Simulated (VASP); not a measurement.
Input of a VASP 6.6.1 run:

INCAR

```
  PREC = Accurate
  ENCUT = 520
  EDIFF = 1E-6
  ISMEAR = -1
  SIGMA = 0.05
  LREAL = F
  LASPH = T
  NELM = 100
  ALGO = Normal
  ISIF = 2
  LWAVE = F
  LCHARG = F
  GGA = PE
  NBANDS = 21
```

File KPOINTS:

```
regular mesh
0
Gamma
  8 8 8
```

Contents of POSCAR:

```
Cu2S
1.0
    0.0000000000      2.8130147952      2.8130147952
    2.8130147952      0.0000000000      2.8130147952
    2.8130147952      2.8130147952      0.0000000000
Cu S
2 1
Direct
    0.2500000000      0.2500000000      0.2500000000
    0.7500000000      0.7500000000      0.7500000000
    0.0000000000      0.0000000000      0.0000000000
```

Potentials or basis: VASP PAW PBE potentials, release 64 (Cu, S).

The run is started by

```bash
$ cat potpaw_PBE.64/Cu/POTCAR potpaw_PBE.64/S/POTCAR > POTCAR
$ mpirun -np 1 vasp_std > vasp.out
```

(1) Estimate the band gap on the k mesh.

(2) Estimate the pressure.

## Answers

(1) none (metal or under the smearing width).

(2) -2.3 GPa.

Caveat: the run has no spin polarisation.

The PBE single point behind this (3 atoms in its input) took 13 s on one MPI rank of Intel Xeon 6975P-C (Granite Rapids). The host was shared, so the time is rough.
